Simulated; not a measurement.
Runs of the program on TaS2. Symmetry: P-3m1, No. 164, trigonal system. Conventional cell: a = 3.350 Å, b = 3.350 Å, c = 5.860 Å, α = 90.00°, β = 90.00°, γ = 120.00°. Around Ta (site symmetry -3m) lie 6 S at 2.43 Å. S (site symmetry 3m) has 3 Ta at 2.43 Å as nearest neighbours.

```tsv
task	level	potentials or basis	spin	U	fixed moment (μB)	cell	k mesh	cutoff (eV)	smearing	optics k mesh	broadening	start of the occupations	double counting	hubbard projectors	basis error allowed	other keys	mesh quality	gap on the mesh (eV)	pressure (GPa)	moment (μB)	largest force (eV/Å)
relaxation of the atoms	LDA	all-electron LAPW, scalar-relativistic	collinear, ferromagnetic start	-	-	atoms relaxed from: atoms moved at random, drawn with an rms of 0.15 Å	7 × 7 × 4	-	fermi-dirac 0.1 eV	-	-	-	-	-	0.002 eV/atom	-	not flagged	-	-2.8	0.00	-
single point	PBE	all-electron LAPW, scalar-relativistic	off	-	-	as given	9 × 9 × 5	282	fermi-dirac 0.05 eV	-	-	-	-	-	0.001 eV/atom	-	not flagged	none	(a)	-	1.23
single point	PBE	all-electron LAPW, scalar-relativistic	off	-	-	as given	4 × 4 × 2	258	fermi-dirac 0.02 eV	-	-	-	-	-	0.002 eV/atom	-	coarse	none	9.7	-	1.19
single point	PBE	all-electron LAPW, scalar-relativistic	off	-	-	atoms moved at random, drawn with an rms of 0.05 Å	9 × 9 × 5	297	fermi-dirac 0.05 eV	-	-	-	-	-	0.001 eV/atom	-	not flagged	none	10.0	-	1.79
band structure	r2SCAN+D3(BJ)+U	all-electron LAPW, point nuclei	off	Ta d U = 3 eV	-	atoms moved at random	9 × 9 × 5	320	fermi-dirac 0.05 eV	-	-	auto	fll	ortho-atomic	0.001 eV/atom	basis.ecutwfc = 320	not flagged	-	15.3	-	3.97
single point	PBE	all-electron LAPW, scalar-relativistic	off	-	-	as given	4 × 4 × 2	258	fermi-dirac 0.03 eV	-	-	-	-	-	0.002 eV/atom	-	coarse	none	9.7	-	1.19
relaxation of the atoms	PBEsol+D3(BJ)	all-electron PAW datasets made for the crystal	collinear, random start	-	-	atoms relaxed from: atoms moved at random, drawn with an rms of 0.1 Å	7 × 7 × 4	-	fermi-dirac 0.05 eV	-	-	-	-	-	-	-	not flagged	-	-4.6	0.00	-
```

Q: Estimate the missing entries.

A: (a) 9.1.

Caveats: some runs use coarse meshes; this functional lacks dispersion, which binds the layers, so the pressure and a relaxed spacing across them are unreliable (some runs); forces of over 1 eV/Å show positions far from the minimum, so gaps and moduli don't describe the material at rest (some runs); the starting moments weren't kept (some runs); U is the effective U less J, on atomic orbitals that reach past the spheres (some runs); spin-orbit coupling is left out, which moves the levels of the heavy elements (some runs); U without spin polarisation on a metal has little footing (some runs); pairwise dispersion overbinds metals, which lowers pressure and volume (some runs).

A k mesh can miss the band edges, and the runs leave out spin-orbit coupling on Ta.

A gap of «none» marks a metal or a gap under the smearing width.

The runs don't all hold the same shells in valence.

Wall-clock times with 3 atoms in the input: PBE single point (4 runs), 1.9 s to 2.5 min each; PBEsol+D3(BJ) relaxation, 2.4 min; r2SCAN+D3(BJ)+U band structure, 3 min; LDA relaxation, 3.1 min. They ran on 2 threads of Arm Neoverse V1 or Intel Xeon 6975P-C (Granite Rapids). Launch command of the longest: `dft run input.yaml --threads 2 --pin off --max-ram 6144MiB --backend cpu --events-out ev --progress --plain --runs-dir out`. Each time covers all that its run computed. The hosts were shared, and the program was a development build.
